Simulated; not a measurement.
# IrO2: vacancies and the chemical potential

The calculation used DFT PBE, scalar-relativistic, plane waves, PAW.

Cutoff 420 eV; k points 5×5×5 on the computed 23-atom cell (Γ-centred); Gaussian smearing, width 0.10 eV; no spin polarisation.

The ordered crystal (P4_2/mnm, 10.87 Å³/atom, no gap on the mesh), relaxed at this level:

```cif
data_structure
_symmetry_space_group_name_H-M 'P4_2/mnm'
_symmetry_Int_Tables_number 136
_cell_length_a 4.5288
_cell_length_b 4.5288
_cell_length_c 3.1798
_cell_angle_alpha 90.000
_cell_angle_beta 90.000
_cell_angle_gamma 90.000
_cell_volume 65.22
loop_
_atom_site_label
_atom_site_type_symbol
_atom_site_symmetry_multiplicity
_atom_site_Wyckoff_symbol
_atom_site_fract_x
_atom_site_fract_y
_atom_site_fract_z
_atom_site_occupancy
Ir1 Ir 2 a 0.00000 0.00000 0.00000 1
O1 O 4 f 0.30842 0.30842 0.00000 1
```

The crystal stands on its own mesh of 8×8×12. The changed cells were relaxed on coarser meshes and computed once more on meshes like the one named, which can leave forces up to 0.25 eV/Å.

The crystal forms from the elements' standard states with -0.793 eV/atom, or -1.19 eV per O. From a supercell of 24 atoms neutral O atoms were removed at random and the cells relaxed:

| O removed | energy a vacancy, O-rich (eV) | volume / perfect | gap on mesh (eV) |
| --- | --- | --- | --- |
| 1 | 3.32 | 0.984 | 0.00 |
| 4 | 3.02 | 0.926 | 0.00 |

Problem. Over what range can the formation energy of the neutral O vacancy move?

Solution. With k vacancies in the cell, E_v = [E(defect cell) − E(perfect cell)]/k + μ(O). With μ counted from the standard state, the compound is stable against the two elements for -1.19 eV ≤ Δμ ≤ 0, so for the most dilute cell E_v runs from 3.32 eV (O-rich) to 3.32 − 1.19 = 2.13 eV (Ir-rich). At 1000 K the site fraction 1/[1 + exp(E_v/k_BT)] spans 2e-17 to 2e-11. Other phases of the two elements can narrow the range. Vacancies of Ir, antisites and interstitials weren't computed and can be far cheaper. Even the most dilute cell lacks 6.2 % of its O, far from an isolated defect.

Problem. Turn Δμ into temperature and pressure of O₂.

Solution. For an ideal gas Δμ = ½[H(T) − H(0) − T S(T)] + ½ k_BT ln(p/1 bar), with H(298 K) − H(0) = 8.7 kJ/mol, S(298 K) = 205.2 J/(mol K) and a constant C_p = 29.4 J/(mol K):
```tsv
T (K)	p (bar)	Δμ (eV)	E_v (eV)	site fraction
800	1	-0.85	2.47	3e-16
800	1e-10	-1.64	1.68	decomposes
800	1e-20	-2.44	0.88	decomposes
1200	1	-1.35	1.97	decomposes
1200	1e-10	-2.54	0.78	decomposes
1200	1e-20	-3.73	-0.41	decomposes
```

Below Δμ = -1.19 eV the compound isn't stable against Ir and gas. The solid's vibrations, the molecule's zero-point energy, charged vacancies (often cheaper in a gapped crystal) and the functional's error for O₂ are left out.

With 4 vacancies the cost is 3.02 eV each against 3.32 eV: in these draws vacancies lower each other's cost, a drive to cluster or to part into a phase poorer in O.

Spin-orbit coupling is left out, which matters for the bands of heavy elements.

Cost: 5 runs of about 25 core-minutes in all (earlier runs that led there not counted), on Intel Xeon Platinum 8259CL (Skylake/Cascade Lake) (shared hosts).